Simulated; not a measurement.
## Calculated ¹¹⁹Sn Mössbauer parameters for SiO2 with Sn replacing Si

Cell: a supercell of SiO2 (space group Ima2) built from an entry of the Crystallography Open Database (COD; perhaps a calculated or model structure), with the ions relaxed around the defect (PBE).

```
CELL_PARAMETERS angstrom
-5.10850 3.97895 2.47825
10.21700 -7.95790 4.95650
5.10850 3.97895 -2.47825
ATOMIC_POSITIONS crystal
Sn 0.87918 0.30241 0.46544
Si 0.81339 0.78816 0.45180
Si 0.17707 0.20245 0.53908
Si 0.13733 0.70256 0.54511
Si 0.89423 0.45577 0.76979
Si 0.86046 0.96246 0.75290
Si 0.12127 0.02409 0.23890
Si 0.11234 0.55978 0.23892
O 0.82294 0.38779 0.24617
O 0.83723 0.84849 0.23849
O 0.52627 0.29581 0.72054
O 0.49787 0.81967 0.72863
O 0.91789 0.08664 0.64143
O 0.89293 0.54226 0.59738
O 0.45969 0.09374 0.39073
O 0.44629 0.62552 0.39700
O 0.06534 0.42057 0.74755
O 0.95066 0.90974 0.64188
O 0.08655 0.11375 0.32573
O 0.11771 0.67052 0.31408
O 0.17970 0.31762 0.46817
O 0.03861 0.77645 0.53880
O 0.09923 0.03931 0.00141
O 0.08748 0.56527 0.00008
```

Atom numbers follow the list; atoms alike are taken as one site, whose name carries the number of the first.

Computed with an electronic-structure code: DFT, PBE, plane waves and PAW, scalar-relativistic, 420 eV cutoff, Γ-centred 4×2×3 k-points, Fermi–Dirac smearing 0.01 eV.

Isomer shifts (against SnO₂) follow from the electron density at the nucleus, δ = α(ρ − ρ₀), with α = 0.099 mm s⁻¹ a₀³ and ρ₀ = 183191.44 a₀⁻³ from a line fitted to 8 measured compounds at this level of theory (rms miss 0.12 mm/s). ΔE_Q = ½eQV_zz(1 + η²/3)^½ with Q = -0.132 b for the 23.9 keV state.

Question: What would the ¹¹⁹Sn spectrum's parameters be?

Answer: 

```
site  atoms                             first shell  ρ − ρ₀ (a₀⁻³)  δ (mm/s)  ΔE_Q (mm/s)     η
  Sn      1  4 O at 1.93–1.96 Å; also 1 O at 3.23 Å            2.9      0.28        -0.41  0.31
```

The shift of Sn is typical of Sn(IV) in an ionic setting.

The defect repeats with the cell of 24 atoms, so it feels its images: sites between two images don't show the values beside a lone defect, and zeros or small values of η there can come from the images' arrangement. Without spin–orbit coupling (the program notes it for Sn) the gradients can shift by some per cent, and by up to a factor of two, as the program warns.

The relaxation (7 steps) took 4.8 min of wall time (4.8 min of CPU time) and 0.91 GiB at its peak, on 1 thread of Arm Neoverse V2 (aarch64; 8 cores open to the job, memory cap 3.0 GiB, no GPU), a shared host with a load of 0.5 a core.
